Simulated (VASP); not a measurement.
A run of VASP 6.6.1:

The input INCAR:

```
SYSTEM = HgSe
PREC = Accurate
ENCUT = 520
EDIFF = 1E-6
ISMEAR = 0
SIGMA = 0.15
LREAL = .FALSE.
LASPH = .TRUE.
NELM = 100
ALGO = Normal
ISIF = 2
LWAVE = .FALSE.
LCHARG = .FALSE.
GGA = CA
NBANDS = 16
```

The input KPOINTS:

```
regular mesh
0
G
  16 16 16
  0 0 0
```

Contents of POSCAR:

```
HgSe
1.0
    0.0000000000      2.9046120000      2.9046120000
    2.9046120000      0.0000000000      2.9046120000
    2.9046120000      2.9046120000      0.0000000000
Hg Se
1 1
Direct
    0.0000000000      0.0000000000      0.0000000000
    0.5000000000      0.5000000000      0.5000000000
```

Potentials or basis: VASP PAW LDA potentials, release 64 (Hg, Se).

Launch:

```bash
$ cat potpaw_LDA.64/Hg/POTCAR potpaw_LDA.64/Se/POTCAR > POTCAR
$ mpirun -np 1 vasp_std > vasp.out
```

Hardware: 1 thread of Intel(R) Xeon(R) 6975P-C (Granite Rapids), with other jobs on the host.

Problem. Estimate the wall time of this run.

Solution. It took 27 s on 1 thread of Intel(R) Xeon(R) 6975P-C (Granite Rapids), with other jobs on the host, peak memory 0.24 GiB. Counts: scf iterations 11, k points 145.
